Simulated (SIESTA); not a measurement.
The system is HfRu.

```
Hf Ru
1.0
     3.23300    0.00000    0.00000
     0.00000    3.23300    0.00000
     0.00000    0.00000    3.23300
Hf Ru
1 1
Direct
  0.00000 0.00000 0.00000
  0.50000 0.50000 0.50000
```

```yaml
Program: SIESTA 5.4.2
Task: single point
Functional: PBE
Potentials_or_basis: PseudoDojo 0.4 standard (PBE files)
Basis: DZP (energy shift 0.002 Ry)
Grid_cutoff: 800 Ry
Energy_shift: 0.002 Ry
k_mesh: 8 × 8 × 8
Occupations: fermi-dirac, width 0.05 eV
Spin: no spin polarisation
```

On this cell: pressure 3.5 GPa; largest force zero by symmetry; band gap on the k mesh none (metal or under the smearing width).

The same run follows on a disturbed copy (atoms moved at random, drawn with an rms of 0.05 Å):

```xyz
2
Lattice="3.2330 0.0000 0.0000 0.0000 3.2330 0.0000 0.0000 0.0000 3.2330" Properties=species:S:1:pos:R:3 pbc="T T T"
Hf   -0.0171   -0.0347    0.0443
Ru    1.5897    1.6250    1.6150
```

Task: What changes?

Result: The energy (extrapolated to zero smearing) moves by +7.6 meV/atom; pressure 3.8 GPa; largest force 0.478 eV/Å; band gap on the k mesh none (metal or under the smearing width).

Forces in eV/Å, atoms in the order of the input:
```
Hf  -0.074  0.324 -0.343
Ru   0.073 -0.324  0.343
```

Stress tensor (GPa, compression positive):
```
 3.88 -0.04  0.03
-0.04  3.79 -0.15
 0.03 -0.15  3.77
```

Caveats: semicore shells carry a single zeta, which can move pressures by several GPa and volumes by a few percent; the basis of atomic orbitals isn't converged, which shifts pressures, moduli and gaps.

Run times: of two timed runs behind this (PBE single point; inputs of 2 atoms), the shorter needed 2.1 min of wall time and the longer 2.2 min, on one thread of Intel Xeon Platinum 8488C (Sapphire Rapids). Launch command: `siesta HfRu.fdf > HfRu.out 2>&1`. The hosts were shared, so the times are rough.
